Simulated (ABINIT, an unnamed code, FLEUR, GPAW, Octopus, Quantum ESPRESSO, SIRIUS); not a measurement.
# The band gap of ZrPbO3

```xyz
5
Lattice="4.2089 0.0000 0.0000 0.0000 4.2089 0.0000 0.0000 0.0000 4.2089" Properties=species:S:1:pos:R:3 pbc="T T T"
Pb    2.1045    2.1045    2.1045
Zr    0.0000    0.0000    0.0000
O     0.0000    2.1045    0.0000
O     0.0000    0.0000    2.1045
O     2.1045    0.0000    0.0000
```

The cell is a database's computed one, not the measured one.

```csv
rung,level,program and potentials,cutoff (eV),k mesh,task,core time,chip,band gap (eV),notes
LDA,LDA,"unnamed code, all-electron LAPW, scalar-relativistic",-,6 × 6 × 6,band structure,32 s,Intel Xeon Platinum 8488C Sapphire Rapids,2.17,-
GGA,PBEsol,"ABINIT, PseudoDojo NC SR PBEsol v0.4 stringent",1143,4 × 4 × 4,single point,-,Arm Neoverse V2,2.20,10.4 valence electrons an atom on average; mesh may miss the edge
GGA,PBEsol,"ABINIT, PseudoDojo NC SR PBEsol v0.4.1 standard",1143,6 × 6 × 6,single point,-,Arm Neoverse V1,2.20,8.8 valence electrons an atom on average; mesh may miss the edge
GGA,PBEsol,"Quantum ESPRESSO, PseudoDojo 0.4.1 SR PBEsol standard",1143,6 × 6 × 6,band structure,-,Intel Xeon Platinum 8259CL Skylake/Cascade Lake,2.20,8.8 valence electrons an atom on average
GGA,PBEsol,"Quantum ESPRESSO, PseudoDojo 0.4 SR PBEsol stringent",1252,6 × 6 × 6,band structure,-,Intel Xeon Platinum 8259CL Skylake/Cascade Lake,2.20,10.4 valence electrons an atom on average
LDA,LDA,"FLEUR, all-electron, FLAPW",-,6 × 6 × 6,band structure,-,Arm Neoverse V2,2.17,-
LDA,LDA,"GPAW, the program's PAW data sets (release 1.2.1) made for this functional",800,6 × 6 × 6,band structure,-,AMD EPYC 7R43 Zen 3,2.15,8.8 valence electrons an atom on average
LDA,LDA,"SIRIUS, all-electron FP-LAPW, apw+lo standard",-,3 × 3 × 3,band structure,-,Arm Neoverse V2,2.16,from the band path
GGA,PBEsol,"Octopus, pseudodojo_pbesol (PseudoDojo 0.4, PBEsol)",-,6 × 6 × 6,single point,-,Intel Xeon 6975P-C Granite Rapids,2.20,8.8 valence electrons an atom on average; mesh may miss the edge
GGA,PBEsol,"SIRIUS, all-electron FP-LAPW, apw+lo standard",-,3 × 3 × 3,band structure,-,Arm Neoverse V2,2.19,from the band path
meta-GGA,r2SCAN,"GPAW, GPAW PAW data sets (gpaw-data 1.2.1)",800,6 × 6 × 6,band structure,-,Intel Xeon Platinum 8259CL Skylake/Cascade Lake,2.72,potentials made for PBE; 8.8 valence electrons an atom on average
GGA,PBEsol,"SIRIUS, all-electron FP-LAPW, apw+lo standard",-,6 × 6 × 6,single point,-,Arm Neoverse V1,2.20,mesh may miss the edge
```

Times are single runs on shared hosts, so they are rough; meshes, cutoffs and the tasks' sizes weigh on the time. All rows: no spin polarisation. Gaps are the least found on the k mesh or the band path, and a mesh can miss the band edges. Meshes differ between rows, which moves values too. All levels ran on this one cell, unrelaxed unless noted. Meshes are those of the run's cell of 5 atoms unless a note names another. Runs on faulty files, with rough fits or with known faults for this quantity aren't shown. PBE isn't shown for this crystal. No row holds spin-orbit coupling.

By rung: LDA 2.15 to 2.17; GGA 2.19 to 2.20; meta-GGA 2.72 (eV).

Quantum ESPRESSO was version 7.5.
